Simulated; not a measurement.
Relax this structure to zero stress and force, keeping its symmetry:

```
Zr P S
1.0
     3.60458    0.00000    0.00000
     0.00000    3.60458    0.00000
     0.00000    0.00000    7.84508
Zr P S
2 3 1
Direct
  0.50000 0.50000 0.26656
  0.00000 0.00000 0.73394
  0.50000 0.00000 0.99831
  0.00000 0.50000 0.99831
  0.00000 0.00000 0.37926
  0.50000 0.50000 0.62362
```

All numbers below come from DFT PBE, scalar-relativistic, plane waves, PAW.

Settings: cutoff 420 eV, Γ-centred mesh 10×10×6 on the computed 6-atom cell, Gaussian smearing of 0.10 eV; no spin polarisation.

What does it relax to?

The volume falls by 0.01 Å³/atom to 16.97 Å³/atom, and the energy falls by 0.2 meV/atom. Final structure:
```
Zr P S
1.0
     3.59999    0.00000    0.00000
     0.00000    3.59999    0.00000
     0.00000    0.00000    7.85850
Zr P S
2 3 1
Direct
  0.50000 0.50000 0.26578
  0.00000 0.00000 0.73489
  0.50000 0.00000 0.99879
  0.00000 0.50000 0.99879
  0.00000 0.00000 0.37912
  0.50000 0.50000 0.62262
```

Run time: a run of the PBE cell relaxation behind this (6 atoms in its input) needed 31 s of wall time on 2 threads of Intel Xeon 6975P-C (Granite Rapids). The host was shared, and the program was a development build.
